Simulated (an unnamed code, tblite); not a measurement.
## A script for AgTe$_{4}$Au (GFN1-xTB)

These are simulated results from tblite 0.8.0, not measurements. The cell began as a measured structure and was relaxed with r2SCAN in plane waves (unnamed code). All runs are without spin polarisation.

It is monoclinic, P2/c (No. 13); a = 9.002 Å, b = 4.618 Å, c = 10.250 Å, β = 123.9° in the conventional setting, 29.47 Å³ an atom. Ag has 4 Te at 2.78–2.94 Å; Te has 1 Au at 2.68 Å and 1 Te at 2.81 Å and 1 Ag at 2.94 Å; Te has 1 Au at 2.71 Å and 1 Ag at 2.78 Å and 1 Te at 2.81 Å; Au has 4 Te at 2.68–2.71 Å.

tblite solves periodic systems at the zone centre alone, so the script builds a cluster of 2×2×1 conventional cells (48 atoms), which folds in a coarse mesh of k points.

Input script:

```python
import json
from ase import Atoms
from ase.build import make_supercell
from ase.units import Bohr, GPa, Hartree
from tblite.interface import Calculator

atoms = Atoms(['Ag', 'Ag', 'Te', 'Te', 'Te', 'Te', 'Te', 'Te', 'Te', 'Te', 'Au', 'Au'],
              cell=[[9.00147886, 0.0, 0.06842846], [0.0, 4.61800072, 0.0], [-5.78167595, 0.0, 8.46377603]],
              scaled_positions=[[0.5, 0.524782817, 0.25], [0.5, 0.475217183, 0.75], [0.706292724, 0.03818683, 0.706182279], [0.293707276, 0.03818683, 0.793817721], [0.293707276, 0.96181317, 0.293817721], [0.706292724, 0.96181317, 0.206182279], [0.194728769, 0.389397782, 0.957130103], [0.805271231, 0.389397782, 0.542869897], [0.805271231, 0.610602218, 0.042869897], [0.194728769, 0.610602218, 0.457130103], [0.0, 0.0, 0.0], [0.0, 0.0, 0.5]],
              pbc=True)
cluster = make_supercell(atoms, [[2, 0, 0], [0, 2, 0], [0, 0, 1]])
calc = Calculator('GFN1-xTB', cluster.numbers, cluster.positions / Bohr, lattice=cluster.cell[:] / Bohr, periodic=cluster.pbc)
calc.set('temperature', 0.02 / Hartree)
calc.set('max-iter', 150)
res = calc.singlepoint()
levels = res.get('orbital-energies') * Hartree
nv = round(res.get('orbital-occupations').sum() / 2)
cells = len(cluster) // len(atoms)
out = {'energy_per_cell': res.get('energy') * Hartree / cells, 'homo': levels[nv - 1], 'lumo': levels[nv],
       'stress': (-res.get('virial') * Hartree / cluster.get_volume() / GPa).tolist(), 'charges': res.get('charges')[:len(atoms)].tolist(), 'electrons': 2 * nv / cells}
json.dump(out, open('results.json', 'w'))
for key, value in out.items():
    print(key, value)
```

Command: `python run.py`.

Output:

```
------------------------------------------------------------
  cycle        total energy    energy error   density error
------------------------------------------------------------
      1     -183.5210015426  -1.8316571E+02   6.2755174E-01
      2     -184.3462231331  -8.2522159E-01   4.4459902E-01
      3     -185.2393498289  -8.9312670E-01   2.5355564E-01
      4     -185.2758087773  -3.6458948E-02   1.1331059E-01
      5     -185.6892238808  -4.1341510E-01   9.3798153E-03
      6     -185.6904713560  -1.2474752E-03   3.8675996E-03
      7     -185.6904553558   1.6000178E-05   2.2421257E-03
      8     -185.6902420962   2.1325955E-04   1.6879267E-03
      9     -185.6904822647  -2.4016849E-04   1.9190896E-04
     10     -185.6904822630   1.7168418E-09   1.0817947E-04
     11     -185.6904823406  -7.7578790E-08   6.5976975E-05
     12     -185.6904824321  -9.1467911E-08   3.5663911E-06
------------------------------------------------------------

energy_per_cell -1263.2238496273835
homo -7.924707746685313
lumo -7.28424598589981
stress [[-7.133121084540445, 9.99844058427602e-07, 1.6252874558392965], [9.998440583965847e-07, -6.48386429874575, 7.52215925922154e-08], [1.6252874558392965, 7.522159274561512e-08, -6.243537338888332]]
charges [0.01662704898097722, 0.016623010708924912, -0.027018370338425426, -0.027020639995050836, -0.027016766324721175, -0.02701278554003844, -0.024566668386297077, -0.024572302866852285, -0.024586051278422935, -0.024576383973901234, 0.08656053247165041, 0.08656156166099649]
electrons 92.0
```

The cycle table is in hartree for the whole cluster, and the lines after it are in eV (the energy for one cell). The printed stress is in GPa and positive in compression, and the pressure is its mean diagonal.

GFN1-xTB gives a gap of 0.64 eV. On the same cell, plane-wave PBE (unnamed code, 4×6×4 k points and the special points) gives no gap (an overlap of 0.16 eV at the points read) and r2SCAN no gap (an overlap of 0.05 eV at the points read); on shared hosts these took about 120 and 230 core-seconds on the 12-atom cell. Spin-orbit coupling, left out in all these runs, can cut or reorder the gap by tenths of an eV, up to about 1 eV with Pb or Bi. It shows a gap where PBE has none, though the cluster may miss the k points where PBE's bands overlap. xTB was fitted to molecules, so gaps, charges and pressures of solids can be far off, and the gap also depends on the size of the cluster.

The same script was run on cells scaled at fixed shape and fractional coordinates:

```
volume (Å³/atom)  energy (meV/atom)  pressure (GPa, positive in compression)  gap (eV)
           25.93              -64.7                                     1.94      0.53
           27.70              -55.6                                    -3.22      0.60
           29.47                0.0                                    -6.62      0.64
           31.24               86.4                                    -8.89      0.63
           33.01              193.5                                   -10.40      0.60
```

A Birch-Murnaghan fit puts the minimum at 26.51 Å³/atom, 10.0 % below the given cell, with a bulk modulus of 81.3 GPa at fixed shape.

xTB was fitted mostly to molecules, and a small cluster samples few k points, so gaps, pressures and kinks along a curve can be far from a solid's.

Spin-orbit coupling is left out, which matters wherever the heavy atoms make up the band edges.
